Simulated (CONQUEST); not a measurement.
## FeI2 under changes of volume

One of the cells (31.804 Å³/atom); the others are scaled copies at fixed shape and fractional positions:

```xyz
6
Lattice="4.0400 0.0000 0.0000 0.0000 6.7500 0.0000 0.0000 0.0000 6.9975" Properties=species:S:1:pos:R:3 pbc="T T T"
I     0.0000    5.0625    2.3325
I     2.0200    5.0625    5.8312
I     0.0000    1.6875    4.6650
I     2.0200    1.6875    1.1662
Fe    0.0000    0.0000    0.0000
Fe    2.0200    0.0000    3.4987
```

| Property | Result |
| --- | --- |
| Program | CONQUEST 1.3 |
| Functional | PBEsol |
| Potentials or basis | PseudoDojo NC PBEsol, DZP, grid of 48 × 72 × 80 points |
| k mesh | 7 × 4 × 4 |
| Occupations | fermi-dirac, width 0.05 eV |
| Spin | collinear spin, ferromagnetic start |
| Starting moments | [0.0, 0.0, 0.0, 0.0, 3.0, 3.0] μB |

```csv
volume (Å³/atom),energy over the lowest point (meV/atom),pressure (GPa),largest force (eV/Å)
29.895,0.00,-1.3,0.302
30.531,6.94,-2.1,0.409
31.167,16.83,-2.8,0.503
31.804,29.33,-3.4,0.589
32.440,43.97,-3.9,0.667
33.076,60.51,-4.3,0.741
33.712,?,?,?
```

Task: What does the run at 33.712 Å³/atom give?

Result: Energy over the lowest point 78.76 meV/atom; pressure -4.7 GPa; largest force 0.805 eV/Å.

Worked out: A Birch-Murnaghan fit of order 3 (a polynomial in V^(-2/3)) to the other rows has its minimum at 29.01 Å³/atom, just outside them, with B0 = V·E''(V) = 48 GPa and B' = 5.7 at fixed shape and positions, which overstates the stiffness. It gives 78.64 meV/atom at 33.712 Å³/atom, against the run's 78.76, and -dE/dV = -4.7 GPa, against -4.7.

Energies are extrapolated to zero smearing.

Caveats: moments can come out somewhat high in this basis; the cell's inner coordinates are idealised or old, which leaves forces on the atoms; this functional lacks dispersion, which binds the layers, so the pressure and a relaxed spacing across them are unreliable; the basis of atomic orbitals isn't converged, which shifts pressures, moduli and gaps.

Timing: 6 timed runs behind this (PBEsol equation of state) took 2.4 to 2.6 min of wall time each (median 2.5 min), on one thread of Intel Xeon Platinum 8488C (Sapphire Rapids). Launch command: `OMP_NUM_THREADS=1 Conquest`. The hosts were shared, so the times are rough.
